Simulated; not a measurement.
The system is ErP.

```
Er P
1.0
     0.00000    2.80103    2.80103
     2.80103    0.00000    2.80103
     2.80103    2.80103    0.00000
Er P
1 1
Direct
  0.99625 0.99270 0.99888
  0.51060 0.48477 0.50458
```

The cell is a database's computed one.

The cell isn't the ideal one: atoms moved at random, drawn with an rms of 0.05 Å.

Below is the output of the program for this cell. Logs are shortened: lines on timing, memory, paths and dates and some standing lists are left out, and cuts for length are marked.

```text
Warning: where this run starts from atoms, the 4f shell of Er (site 0, from 0) starts with a moment of 2.52 μB, by Hund's first rule and in the place of the 3.00 μB that the deck gives it, the electrons of either spin spread evenly over its orbitals. The first iterations hold it so, then one of them chooses the order of the orbitals in the run's own bands; that SCF has its whole band count from the start. To start from spheres of the given moment, with no order chosen, type scf.initial_density.shell_occupations: []
Warning: RAYON_NUM_THREADS=2 ignored (pool sized by the plan → 2); use --threads N
Engine: dft, aarch64-unknown-linux-gnu
Pseudopotentials: kind: paw
Pseudopotential: Er, paw, valence charge 22, recommended cutoff 420 eV (normal), Er.paw
Pseudopotential: P, paw, valence charge 5, recommended cutoff 420 eV (normal), P.paw
Functional definition: PBE
  parameter kappa = 0.804
  parameter beta = 0.06672455060314922
  exchange = pbe_x(kappa = kappa, mu = beta*pi^2/3)
  correlation = pbe_c(beta = beta)
Crystal: 2 atoms, lattice volume = 43.952 Å³
Basis set: ecut = 420 eV, 869 PW (Γ), exchange–correlation on 54×54×54 points (8 copies of the dense FFT grid, shifted against one another)
Bands: 19, of which v1, the nominal top of the filled ones, is band 14 counted from 1 (13 counted from 0)
Symmetry: 1 space group operations
Space group: P1 (ITA 1), of the structure as read, at distance tolerance 3.5e-5 Å
Magnetic group: BNS 1.1 (UNI 1), of the structure as read, at distance tolerance 3.5e-5 Å
k-points: 260 of 512 (time reversal used)
Non-local potential: Er, projectors of the file, l = 0: 3, l = 1: 2, l = 2: 2, l = 3: 3
Non-local potential: P, projectors of the file, l = 0: 2, l = 1: 2, l = 2: 2
PAW form: soft (Blöchl's): semilocal exchange-correlation on the pseudo side does not see the compensation charge
PAW one-centre angular grid: Er, 590 points (default); XC on 64 Gauss nodes
PAW one-centre angular grid: P, 110 points (default); XC on 64 Gauss nodes
Initial density: superposition of atomic densities (chi_scale 0.1, normalization cell, long waves kept (reshape's long-wave potential 0.00 eV rms))
Initial wavefunctions: pseudopotential atomic-orbital guess
Functional: x = pbe(κ = 0.804, μ = 0.2195149727645171), c = pbe(β = 0.06672455060314922)
[... 23 lines left out ...]
SCF iter  17: F=-12845.757224 eV  HF=-12845.757224 eV  |F-HF|=7.42e-8  |Δ(HF+E_count)|=   8.05e-8  Δρ=1.42e-5 (↑1.42e-6 ↓1.42e-5)  dr2=9.02e-8  dr2_m=2.07e-8  M=2.850 μB ∫|m|=2.851 μB  ethr=2.48e-11  ⟨swp⟩=4.5  Hψ=51142  notcnv=0
SCF 1 converged in 17 iterations: F = -12845.757224 eV  dr2 = 9.02e-8
  greatest PAW one-centre occupation: 0.993 electrons in one spin orbital (limit 2), on the Er atom at site 0 (counted from 0), in its partial waves of l = 3
SCF converged after 17 iterations
Magnetization: 2.8502 μB (14.9251 up, 12.0749 down)
Absolute magnetization: 2.8482 μB (∫|ρ↑−ρ↓|, with the PAW one-centre terms)
Spin contamination: 0.0248 ħ² per cell (⟨S²⟩ above its minimum at these occupations)
Per-site moments (μB) at R_I (Å): [(2.7657540653988, 1.1322869812686023), (0.02680932270301441, 1.1322869812686023)]
Free energy (F): -12845.757224 eV
Harris-Foulkes:  -12845.757224 eV  (|F-HF|=7.42e-8)
Internal energy: -12845.736009 eV  (E = F + TS)
E sigma→0 (E₀):  -12845.746616 eV
Entropy (-TS):   -0.021215 eV (-10.608 meV/atom)
Fermi energy:    11.282032 eV
--- Per-component energies (eV) ---
  E_band       = 18.515200
  E_kinetic    = 455.178104
  E_local      = -4760.338329  (includes V_loc(G=0)·N_el)
  E_nonlocal   = 688.438816
  E_hartree    = 2027.669039
  E_xc         = -261.236258
  E_vxc        = -294.671899  (∫ρ·V_xc dr)
  E_paw        = -7688.307545  (= ΣΔE_a)
  E_vpaw       = -125.403546  (= ΣTr[D̂ρ^β])
  E_aug_tail   = 0.000004  (compensation charges beyond the density's cutoff)
  E_ewald      = -3307.139840
  E_smearing   = -0.021215  (= −TS)
  E_closure    = -0.000000  (closes the sum)
  Σ components = -12845.757224   (vs F -12845.757224, Δ=0.00e0)
--- Forces (eV/Å), atoms counted from 1 ---
  atom   1  Er    -0.01683243     0.27549353     0.07493861
  atom   2  P      0.01683255    -0.27548467    -0.07493689
  max |Σ_I F_I| component: 8.86e-6 eV/Å
--- Stress (GPa, compression-positive) ---
        1.588174       0.029171       0.028756
        0.031306       1.962427      -0.052856
        0.028437      -0.050131       1.629065
  P = ⅓ Tr σ = 1.7266 GPa (17.266 kbar)
--- Band table (eV; the first three rows and the last of 520) ---
  k-point 0 ↑: bands = ["-38.0008", "-11.8434", "-11.8252", "-11.8238", "0.9749", "7.8924", "7.8955", "7.9213", "8.7376", "8.8558", "8.8598", "8.8852", "12.2986", "12.3035", "12.3218", "13.4936", "13.5312", "13.5351", "14.3370"]
  k-point 1 ↑: bands = ["-37.9995", "-11.8661", "-11.8441", "-11.8275", "1.1855", "7.8817", "7.9034", "7.9274", "8.7438", "8.8446", "8.8589", "8.8771", "11.0614", "11.5463", "11.5926", "13.8202", "13.8466", "13.9171", "15.3615"]
  k-point 2 ↑: bands = ["-37.9963", "-11.9547", "-11.8541", "-11.8364", "1.7516", "7.8351", "7.9294", "7.9444", "8.7324", "8.8060", "8.8527", "8.8714", "9.4225", "10.5764", "10.6037", "14.2816", "14.6439", "14.6456", "17.2184"]
  k-point 259 ↓: bands = ["-36.7766", "-11.2488", "-10.9952", "-10.9941", "2.9190", "7.2200", "9.7696", "9.7729", "10.1532", "10.1751", "10.2220", "10.2446", "11.3869", "11.4659", "11.4805", "16.1128", "16.9475", "16.9519", "17.0268"]
```

Q: Write the input and the command behind it.

A: Single point with PBE, collinear spin, ferromagnetic start. The files as run (others can give the same):

input.yaml
```yaml
crystal:
  lattice:
    - [0.0, 2.8010299179, 2.8010299179]
    - [2.8010299179, 0.0, 2.8010299179]
    - [2.8010299179, 2.8010299179, 0.0]
  atoms:
    - { symbol: Er, position: [-0.003749, -0.007304, -0.00112], spin: 3.0 }
    - { symbol: P, position: [0.510603, 0.484766, 0.504577] }
hamiltonian:
  xc: pbe
  pseudopotentials: { kind: paw }
magnetization:
  spin_polarized: true
kpoints:
  mp_grid: { grid: [8, 8, 8] }
scf:
  occupations: { method: fermi_dirac, width: 0.05 }
output:
  forces: true
  stress: true
  eigenvalues: true
```

Potentials or basis: built-in PAW.
Command:
```console
$ dft run input.yaml --threads 2 --pin off --max-ram 5120MiB --backend cpu --events-out ev --progress --plain --runs-dir out
```

Caveat: the magnetic or orbital state may not be the lowest; spin-orbit coupling is left out, which moves the levels of the heavy elements; without U or exact exchange the f levels are misplaced, which can close gaps and shift moments and volumes.

Timing: the PBE single point behind this (2 atoms in its input) took 60 s of wall time on 2 threads of Arm Neoverse V2, with a peak memory of 0.59 GiB. The host was shared with other jobs. The program was a development build.
